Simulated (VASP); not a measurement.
# Bi2Te3 in VASP: further runs

The runs below take Bi2Te3 through phonons, with PBE+D3(BJ), PBE.

Everything below comes from runs of VASP 6.6.1. Logs are shortened: lines on timing, memory, paths and dates and some standing lists are left out, and cuts for length are marked.

### Step 1. The slab as given

The cell holds a slab with vacuum, 5 atoms: a = 4.353 Å, b = 4.353 Å, c = 25.553 Å, α = 90.00°, β = 90.00°, γ = 120.00°.

### Step 2. Phonons, PBE+D3(BJ)

Input file POSCAR:

```
Bi2Te3
1.0
    4.3525385278      0.0000000000      0.0000000000
   -2.1762692639      3.7694089350      0.0000000000
    0.0000000000      0.0000000000     25.5530903300
  Te              Bi
     3     2
Direct
     1.0000000000000000    0.0000000000000000    0.3517519753404305
     0.6666666699999979    0.3333333300000021    0.5000000000000000
     0.3333333300000021    0.6666666699999979    0.6482480246595695
     0.3333333300000021    0.6666666699999979    0.4198727693627173
     0.0000000000000000    0.0000000000000000    0.5801272306372827
```

Input file INCAR.step1:

```
SYSTEM = Bi2Te3
  ALGO = Normal
  EDIFF = 1E-8
  EDIFFG = -0.002
  ENCUT = 600
  GGA = PE
  IBRION = 2
  ISIF = 2
  ISMEAR = 0
  IVDW = 12
  KPAR = 2
  LASPH = .True.
  LATTICE_CONSTRAINTS = .TRUE. .TRUE. .FALSE.
  LCHARG = .False.
  LREAL = .False.
  LWAVE = .False.
  NELM = 80
  NSW = 40
  PREC = Accurate
  SIGMA = 0.03
```

Input file INCAR.step2:

```
SYSTEM = Bi2Te3
  ALGO = Normal
  EDIFF = 1E-8
  ENCUT = 600
  GGA = PE
  IBRION = 6
  ISIF = 2
  ISMEAR = 0
  IVDW = 12
  KPAR = 2
  LASPH = .True.
  LATTICE_CONSTRAINTS = .TRUE. .TRUE. .FALSE.
  LCHARG = .False.
  LREAL = .False.
  LWAVE = .False.
  NELM = 80
  NFREE = 2
  NSW = 1
  POTIM = 0.015
  PREC = Accurate
  SIGMA = 0.03
```

Input file KPOINTS:

```
k-points
0
Gamma
  9 9 1
  0 0 0
```

Potentials or basis: VASP PAW PBE potentials, release 64 (Te, Bi_d).

On the command line:

```bash
cat potpaw_PBE.64/Te/POTCAR potpaw_PBE.64/Bi_d/POTCAR > POTCAR
cp INCAR.step1 INCAR
mpirun -np 2 vasp_std > vasp.out
cp CONTCAR POSCAR
cp INCAR.step2 INCAR
mpirun -np 2 vasp_std > vasp.out
```

OUTCAR:

```text
SYSTEM = Bi2Te3
   EDIFF = 1E-8
   ENCUT = 600
   GGA = PE
   IBRION = 6
   ISIF = 2
   ISMEAR = 0
   IVDW = 12
   LASPH = .True.
   LREAL = .False.
   NELM = 80
   NFREE = 2
   NSW = 1
   POTIM = 0.015
   PREC = Accurate
 IVDW          = 12

 ion  position               nearest neighbor table
   1  0.000  0.000  0.352-   4 3.06   4 3.06   4 3.06
   2  0.667  0.333  0.500-   4 3.24   5 3.24   4 3.24   5 3.24   5 3.24   4 3.24
   3  0.333  0.667  0.648-   5 3.06   5 3.06   5 3.06
   4  0.333  0.667  0.420-   1 3.06   1 3.06   1 3.06   2 3.24   2 3.24   2 3.24
   5  0.000  0.000  0.580-   3 3.06   3 3.06   3 3.06   2 3.24   2 3.24   2 3.24

  LATTYP: Found a hexagonal cell.
 ALAT       =     4.3525385278
 C/A-ratio  =     5.8708475908

  Lattice vectors:

 A1 = (   4.3525385278,   0.0000000000,   0.0000000000)
 A2 = (  -2.1762692639,   3.7694089350,   0.0000000000)
 A3 = (   0.0000000000,   0.0000000000,  25.5530903300)

Analysis of symmetry for initial positions (statically):
=====================================================================
 Subroutine PRICEL returns:
 Original cell was already a primitive cell.

 Routine SETGRP: Setting up the symmetry group for a
 hexagonal supercell.

 Subroutine GETGRP returns: Found 12 space group operations
 (whereof  6 operations were pure point group operations)
 out of a pool of 24 trial point group operations.

The static configuration has the point symmetry C_3v.
 The point group associated with its full space group is D_3d.

Analysis of symmetry for dynamics (positions and initial velocities):
=====================================================================
 Subroutine PRICEL returns:
 Original cell was already a primitive cell.

 Routine SETGRP: Setting up the symmetry group for a
 hexagonal supercell.

 Subroutine GETGRP returns: Found 12 space group operations
 (whereof  6 operations were pure point group operations)
 out of a pool of 24 trial point group operations.

The dynamic configuration has the point symmetry C_3v.
 The point group associated with its full space group is D_3d.

 Subroutine INISYM returns: Found 12 space group operations
 (whereof  6 operations are pure point group operations),
 and found     1 'primitive' translations

----------------------------------------------------------------------------------------

                                     Primitive cell

  volume of cell :     419.2367

  direct lattice vectors                    reciprocal lattice vectors
     4.352538528  0.000000000  0.000000000     0.229750982  0.132646791  0.000000000
    -2.176269264  3.769408935  0.000000000     0.000000000  0.265293582  0.000000000
     0.000000000  0.000000000 25.553090330     0.000000000  0.000000000  0.039134210

  length of vectors
     4.352538528  4.352538527 25.553090330     0.265293582  0.265293582  0.039134210

  position of ions in fractional coordinates (direct lattice)
     0.000000000  0.000000000  0.351751975
     0.666666670  0.333333330  0.500000000
     0.333333330  0.666666670  0.648248025
     0.333333330  0.666666670  0.419872769
     0.000000000  0.000000000  0.580127231

  ion indices of the primitive-cell ions
   primitive index   ion index
                 1           1
                 2           2
                 3           3
                 4           4
                 5           5

----------------------------------------------------------------------------------------

 KPOINTS: k-points

Automatic generation of k-mesh.
 Grid dimensions read from file:
 generate k-points for:    9    9    1

 Generating k-lattice:

  Cartesian coordinates                     Fractional coordinates (reciprocal lattice)
     0.025527887  0.014738532  0.000000000     0.111111111 -0.000000000  0.000000000
     0.000000000  0.029477065  0.000000000     0.000000000  0.111111111  0.000000000
[... 40 lines left out ...]
   LNONCOLLINEAR =      F non collinear calculations
   LSORBIT =      F    spin-orbit coupling
   LASPH  =      T    aspherical Exc in radial PAW
   ENCUT  =  600.0 eV  44.10 Ry    6.64 a.u.   8.69  8.69 51.04*2*pi/ulx,y,z
   NELM   =     80;   NELMIN=  2; NELMDL=  0     # of ELM steps
   EDIFF  = 0.1E-07   stopping-criterion for ELM
   LREAL  =      F    real-space projection
   EDIFFG = 0.1E-06   stopping-criterion for IOM
   NSW    =     97    number of steps for IOM
   IBRION =      6    ionic relax: 0-MD 1-quasi-New 2-CG
   NFREE  =      2    steps in history (QN), initial steepest desc. (CG)
   ISIF   =      2    stress and relaxation
   ISYM   =      2    0-nonsym 1-usesym 2-fastsym
   POTIM  = 0.0150    time-step for ionic-motion
   TEBEG  =    0.0;   TEEND  =   0.0 temperature during run
   PSTRESS=    0.0 pullay stress
   NELECT =      48.0000    total number of electrons
   NUPDOWN=      -1.0000    fix difference up-down
   EMIN   =  10.00;   EMAX   =-10.00  energy-range for DOS
   EFERMI =   0.00;   METHOD = LEGACY
   ISMEAR =     0;   SIGMA  =   0.03  broadening in eV -4-tet -1-fermi 0-gaus
   EFERMI_NEDOS =   21; number of points for ismear=-14 and -15
   IALGO  =     38    algorithm
   IMIX   =      4    mixing-type and parameters
     AMIX     =   0.40;   BMIX     =  1.00
     AMIX_MAG =   1.60;   BMIX_MAG =  1.00
  volume/ion in A,a.u.               =      83.85       565.83
  Fermi-wavevector in a.u.,A,eV,Ry     =   0.794942  1.502223  8.597969  0.631933
  Thomas-Fermi vector in A             =   1.901173
   LORBIT       =      0    0 simple, 1 ext, 2 COOP (PROOUT), +10 PAW based schemes
   GGA     = PE    functional components
   LHFCALC =     F    Hartree Fock is set to
   AEXX    =    0.0000 exact exchange contribution
   IVDW    =    12    specifies the selected vdW correction
   LEPSILON=     F    determine dielectric tensor
   LRPA    =     F    only Hartree local field effects (RPA)
 finite differences with symmetry
 non-spin polarized calculation
 Gauss-broadening in eV      SIGMA  =   0.03
  energy-cutoff  :      600.00
  volume of cell :      419.24
 maximum number of plane-waves:     14022
 NGX is ok and might be reduce to    36
   NGX = 17   NGY = 17   NGZ =103

--------------------------------------- Ionic step        1  -------------------------------------------

 number of electron      47.9999995 magnetization

 Free energy of the ion-electron system (eV)
  ---------------------------------------------------
  ext. energy  EPLUGINS =         0.00000000
  ---------------------------------------------------
  free energy    TOTEN  =       -18.32396213 eV

  energy without entropy =      -18.32396213  energy(sigma->0) =      -18.32396213

------------------------ aborting loop because EDIFF is reached ----------------------------------------

 Edisp (eV)   -1.78390

 E8    (eV) :    -0.8773
[... 114 lines left out ...]
  FREE ENERGIE OF THE ION-ELECTRON SYSTEM (eV)
  ---------------------------------------------------
  free  energy   TOTEN  =       -20.1074763395 eV

  energy  without entropy=      -20.1074763395  energy(sigma->0) =      -20.10747634

[... ionic steps 4 to 10 ...]

--------------------------------------- Ionic step       11  -------------------------------------------

 number of electron      47.9999998 magnetization

------------------------ aborting loop because EDIFF is reached ----------------------------------------
[... 81 lines left out ...]
--------------------------------------- Ionic step       13  -------------------------------------------

 number of electron      47.9999994 magnetization

 Free energy of the ion-electron system (eV)
  ---------------------------------------------------
  ext. energy  EPLUGINS =         0.00000000
  ---------------------------------------------------
  free energy    TOTEN  =       -18.32425612 eV

  energy without entropy =      -18.32425612  energy(sigma->0) =      -18.32425612

 E-fermi :  -0.8057     XC(G=0):  -4.2262

 val. band max:       -0.9479941804   @ k =   0.1111   0.1111   0.0000
 cond. band min:       0.1032449918   @ k =   0.0000   0.0000   0.0000
 fundamental gap:      1.0512391722
 Fermi energy:        -0.8057432355

 k-point     1 :       0.0000    0.0000    0.0000
  band No.  band energies     occupation
      1     -23.6127      2.00000
      2     -23.6127      2.00000
      3     -23.6015      2.00000
      4     -23.5981      2.00000
      5     -23.5981      2.00000
      6     -23.5886      2.00000
[... 397 lines left out ...]
  FREE ENERGIE OF THE ION-ELECTRON SYSTEM (eV)
  ---------------------------------------------------
  free  energy   TOTEN  =       -20.1068751998 eV

  energy  without entropy=      -20.1068751998  energy(sigma->0) =      -20.10687520

 INTERNAL STRAIN TENSORS FROM DISPLACED ATOMS
 ============================================

 INTERNAL STRAIN TENSOR FOR ION    1 for displacements in x,y,z  (eV/Angst):
          X           Y           Z          XY          YZ          ZX
  --------------------------------------------------------------------------------
  x     0.00000     0.00000     0.00000    -4.38895     0.00000     8.86660
  y    -4.38895     4.38895     0.00000     0.00000     8.86661     0.00000
  z     6.78373     6.78373    11.48934     0.00000     0.00000     0.00000

 INTERNAL STRAIN TENSOR FOR ION    5 for displacements in x,y,z  (eV/Angst):
          X           Y           Z          XY          YZ          ZX
  --------------------------------------------------------------------------------
  x     0.00000     0.00000     0.00000    -1.32981     0.00000     3.22389
  y    -1.32981     1.32981     0.00000     0.00000     3.22390    -0.00000
  z     2.51733     2.51733     2.51298     0.00000     0.00000     0.00000

 Eigenvectors and eigenvalues of the dynamical matrix
 ----------------------------------------------------

   1 f  =    4.438161 THz    27.885790 2PiTHz  148.041128 cm-1    18.354752 meV
             X         Y         Z           dx          dy          dz
      0.000000  0.000000  8.988350    -0.000000   -0.000000    0.512619
      2.176269  1.256470 12.776545    -0.000000    0.000000    0.000000
     -0.000000  2.512939 16.564740     0.000000    0.000000   -0.512619
     -0.000000  2.512939 10.729047     0.000000    0.000000   -0.487054
      0.000000  0.000000 14.824044    -0.000000   -0.000000    0.487054
[... 105 lines left out ...]
  15 f/i=    0.006072 THz     0.038149 2PiTHz    0.202527 cm-1     0.025110 meV
             X         Y         Z           dx          dy          dz
      0.000000  0.000000  8.988350    -0.398137    0.004819   -0.000000
      2.176269  1.256470 12.776545    -0.397901    0.004816   -0.000000
     -0.000000  2.512939 16.564740    -0.398137    0.004819   -0.000000
     -0.000000  2.512939 10.729047    -0.512104    0.006199   -0.000000
      0.000000  0.000000 14.824044    -0.512104    0.006199   -0.000000

 ELASTIC MODULI CONTR FROM IONIC RELAXATION (kBar)
 Direction    XX          YY          ZZ          XY          YZ          ZX
 --------------------------------------------------------------------------------
 XX        -140.4328    -29.8280   -156.8590      0.0000    106.7530     -0.0000
 YY         -29.8280   -140.4328   -156.8590      0.0000   -106.7530      0.0000
 ZZ        -156.8590   -156.8590   -293.0098      0.0000     -0.0000     -0.0000
 XY           0.0000      0.0000      0.0000    -55.3024     -0.0000    106.7530
 YZ         106.7530   -106.7530     -0.0000     -0.0000   -207.0747      0.0000
 ZX          -0.0000      0.0000     -0.0000    106.7530      0.0000   -207.0745
 --------------------------------------------------------------------------------
```

It took 25 min on 2 MPI ranks of Intel Xeon 6975P-C (Granite Rapids), shared host; peak memory 1 GiB.

What came out:

```
Highest phonon frequency at Γ, LO-TO splitting left out : 148 cm⁻¹
Dispersion energy per atom                              : -0.357 eV
```

Phonon frequencies in cm⁻¹ (negative: imaginary):
| q point | frequencies |
| --- | --- |
| (0.000, 0.000, 0.000) | 0 0 0 38 38 55 76 76 101 101 107 107 117 146 148 |

Caveat: spin-orbit coupling is left out, which moves the levels of the heavy elements.

### Step 3. Phonons, PBE

This run uses another cell than the first one, of 86.86 Å³/atom, 1.036 times its volume.

Input file POSCAR:

```
Bi2Te3
1.0
    4.4301208735      0.0000000000      0.0000000000
   -2.2150604368      3.8365972173      0.0000000000
    0.0000000000      0.0000000000     25.5530903300
  Te              Bi
     3     2
Direct
     0.0000000000000000    0.0000000000000000    0.3519216213623195
     0.6666666699999979    0.3333333300000021    0.5000000000000000
     0.3333333300000021    0.6666666699999979    0.6480783786376805
     0.3333333300000021    0.6666666699999979    0.4191778736460622
     0.0000000000000000    0.0000000000000000    0.5808221263539377
```

Input file INCAR.step1:

```
  ALGO = Normal
  EDIFF = 1E-8
  EDIFFG = -0.002
  ENCUT = 600
  GGA = PE
  IBRION = 2
  ISIF = 2
  ISMEAR = 0
  KPAR = 2
  LASPH = T
  LATTICE_CONSTRAINTS = .TRUE. .TRUE. .FALSE.
  LCHARG = F
  LREAL = F
  LWAVE = F
  NELM = 80
  NSW = 40
  PREC = Accurate
  SIGMA = 0.03
```

Input file INCAR.step2:

```
  ALGO = Normal
  EDIFF = 1E-8
  ENCUT = 600
  GGA = PE
  IBRION = 6
  ISIF = 2
  ISMEAR = 0
  KPAR = 2
  LASPH = T
  LATTICE_CONSTRAINTS = .TRUE. .TRUE. .FALSE.
  LCHARG = F
  LREAL = F
  LWAVE = F
  NELM = 80
  NFREE = 2
  NSW = 1
  POTIM = 0.015
  PREC = Accurate
  SIGMA = 0.03
```

Input file KPOINTS:

```
k-points
0
Gamma
  9 9 1
```

Potentials or basis: VASP PAW PBE potentials, release 64 (Te, Bi_d).

On the command line:

```bash
cat potpaw_PBE.64/Te/POTCAR potpaw_PBE.64/Bi_d/POTCAR > POTCAR
cp INCAR.step1 INCAR
mpirun -np 2 vasp_std > vasp.out
cp CONTCAR POSCAR
cp INCAR.step2 INCAR
mpirun -np 2 vasp_std > vasp.out
```

OUTCAR:

```text
EDIFF = 1E-8
   ENCUT = 600
   GGA = PE
   IBRION = 6
   ISIF = 2
   ISMEAR = 0
   LASPH = T
   LREAL = F
   NELM = 80
   NFREE = 2
   NSW = 1
   POTIM = 0.015
   PREC = Accurate

 ion  position               nearest neighbor table
   1  0.000  0.000  0.352-   4 3.08   4 3.08   4 3.08
   2  0.667  0.333  0.500-   4 3.29   4 3.29   5 3.29   5 3.29   5 3.29   4 3.29
   3  0.333  0.667  0.648-   5 3.08   5 3.08   5 3.08
   4  0.333  0.667  0.419-   1 3.08   1 3.08   1 3.08   2 3.29   2 3.29   2 3.29
   5  0.000  0.000  0.581-   3 3.08   3 3.08   3 3.08   2 3.29   2 3.29   2 3.29
[... 818 lines left out ...]
  x     0.00000    -0.00000     0.00000    -1.34441    -0.00000     3.20925
  y    -1.34441     1.34441    -0.00000    -0.00000     3.20925    -0.00000
  z     2.59444     2.59444     2.31177    -0.00000    -0.00000     0.00000

 Eigenvectors and eigenvalues of the dynamical matrix
 ----------------------------------------------------

   1 f  =    4.227702 THz    26.563433 2PiTHz  141.020950 cm-1    17.484362 meV
             X         Y         Z           dx          dy          dz
      0.000000  0.000000  8.992395     0.000000   -0.000000    0.517588
      2.215060  1.278866 12.776545     0.000000    0.000000   -0.000000
     -0.000000  2.557731 16.560696    -0.000000   -0.000000   -0.517588
     -0.000000  2.557731 10.711735    -0.000000    0.000000   -0.481771
      0.000000  0.000000 14.841355     0.000000    0.000000    0.481771
[... 105 lines left out ...]
  15 f/i=    0.012630 THz     0.079357 2PiTHz    0.421295 cm-1     0.052234 meV
             X         Y         Z           dx          dy          dz
      0.000000  0.000000  8.992395    -0.401195    0.008265   -0.000000
      2.215060  1.278866 12.776545    -0.402731    0.008297   -0.000000
     -0.000000  2.557731 16.560696    -0.401195    0.008265   -0.000000
     -0.000000  2.557731 10.711735    -0.507676    0.010459   -0.000000
      0.000000  0.000000 14.841355    -0.507676    0.010459   -0.000000

 ELASTIC MODULI CONTR FROM IONIC RELAXATION (kBar)
 Direction    XX          YY          ZZ          XY          YZ          ZX
 --------------------------------------------------------------------------------
 XX        -120.2153    -32.8360   -139.9556      0.0000     88.4763     -0.0000
 YY         -32.8360   -120.2153   -139.9556      0.0000    -88.4763      0.0000
 ZZ        -139.9556   -139.9556   -261.7181      0.0000      0.0000      0.0000
 XY           0.0000      0.0000      0.0000    -43.6896      0.0000     88.4763
 YZ          88.4763    -88.4763      0.0000      0.0000   -179.7693      0.0000
 ZX          -0.0000      0.0000      0.0000     88.4763      0.0000   -179.7694
 --------------------------------------------------------------------------------
```

OUTCAR.step1:

```text
EDIFF = 1E-8
   EDIFFG = -0.002
   ENCUT = 600
   GGA = PE
   IBRION = 2
   ISIF = 2
   ISMEAR = 0
   LASPH = T
   LREAL = F
   NELM = 80
   NSW = 40
   PREC = Accurate

 ion  position               nearest neighbor table
[... 281 lines left out ...]
 fundamental gap:      0.9353319374
 Fermi energy:        -1.0209946391

 k-point     1 :       0.0000    0.0000    0.0000
  band No.  band energies     occupation
      1     -23.7910      2.00000
      2     -23.7910      2.00000
      3     -23.7900      2.00000
      4     -23.7900      2.00000
      5     -23.7839      2.00000
      6     -23.7829      2.00000
[... 393 lines left out ...]
  FREE ENERGIE OF THE ION-ELECTRON SYSTEM (eV)
  ---------------------------------------------------
  free  energy   TOTEN  =       -18.3583046085 eV

  energy  without entropy=      -18.3583046085  energy(sigma->0) =      -18.35830461

 reached required accuracy - stopping structural energy minimisation
```

OSZICAR.step1:

```text
N       E                     dE             d eps       ncg     rms          rms(c)
DAV:   1     0.413436119114E+03    0.41344E+03   -0.21583E+04   800   0.152E+03
DAV:   2     0.214113163568E+02   -0.39202E+03   -0.38575E+03   848   0.327E+02
DAV:   3    -0.169858357227E+02   -0.38397E+02   -0.37570E+02   812   0.122E+02
[... 37 lines left out ...]
DAV:   2    -0.183583046704E+02   -0.94383E-06   -0.11938E-05   980   0.240E-02    0.150E-03
DAV:   3    -0.183583046645E+02    0.59745E-08   -0.26966E-07   848   0.342E-03    0.109E-03
DAV:   4    -0.183583046473E+02    0.17149E-07   -0.67040E-09   420   0.690E-04    0.793E-04
DAV:   5    -0.183583046102E+02    0.37076E-07   -0.11883E-08   376   0.703E-04    0.202E-04
DAV:   6    -0.183583046085E+02    0.16989E-08   -0.92921E-10   372   0.512E-04
   3 F= -.18358305E+02 E0= -.18358305E+02  d E =-.323374E-05
```

Run time: 47 min. Hardware: 2 MPI ranks of Intel Xeon Platinum 8259CL at 2.50GHz (Skylake/Cascade Lake), shared host; peak memory 1 GiB.

Results:

```yaml
Highest_phonon_frequency_at_Γ_LO-TO_splitting_left_out: 141 cm⁻¹
```

Phonon frequencies in cm⁻¹ (negative: imaginary):
| q point | frequencies |
| --- | --- |
| (0.000, 0.000, 0.000) | 0 0 0 36 36 53 65 65 98 98 103 103 111 138 141 |

Caveat: spin-orbit coupling is left out, which moves the levels of the heavy elements.
